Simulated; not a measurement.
This run on FeNi (Tetrataenite) needs a look.

File input.yaml:

```yaml
crystal:
  lattice:
    - [2.533, 0.0, 0.0]
    - [0.0, 2.533, 0.0]
    - [0.0, 0.0, 3.582]
  atoms:
    - { symbol: Xx, position: [0.5, 0.5, 0.5], spin: 1.0 }
    - { symbol: Fe, position: [0.0, 0.0, 0.0], spin: 3.0 }
hamiltonian:
  xc: pbe
  pseudopotentials: { kind: paw }
magnetization:
  spin_polarized: true
kpoints:
  mp_grid: { grid: [10, 10, 8] }
scf:
  occupations: { method: fermi_dirac, width: 0.05 }
  max_iter: 75
output:
  forces: true
  stress: true
  eigenvalues: true
relax:
  f_tol: 0.01
  max_steps: 40
  cell: { stress_tol: 0.05 }
```

Potentials or basis: built-in PAW.

Run with:

```sh
$ dft run input.yaml --threads 2 --pin off --max-ram 5632MiB --backend cpu --events-out ev --progress --plain --runs-dir out
```

Output:

```text
Error: YAML parse error: error: line 7 column 17: `Xx` is not an element symbol (H … Og, case-exact)
 --> <input>:7:17
  |
5 |     - [0.0, 0.0, 3.582]
6 |   atoms:
7 |     - { symbol: Xx, position: [0.5, 0.5, 0.5], spin: 1.0 }
  |                 ^ `Xx` is not an element symbol (H … Og, case-exact)
8 |     - { symbol: Fe, position: [0.0, 0.0, 0.0], spin: 3.0 }
9 | hamiltonian:
  |
```

Task: How did it end, and where is the flaw?

Result: The input was rejected before any iteration. The input holds a flaw that was put in on purpose: an unknown element (crystal.atoms[0].symbol = Xx).

The PBE cell relaxation behind this (2 atoms in its input) lasted 0.03 s of wall time on 2 threads of Arm Neoverse V2. The host was shared, so the time is rough. The program was a development build.
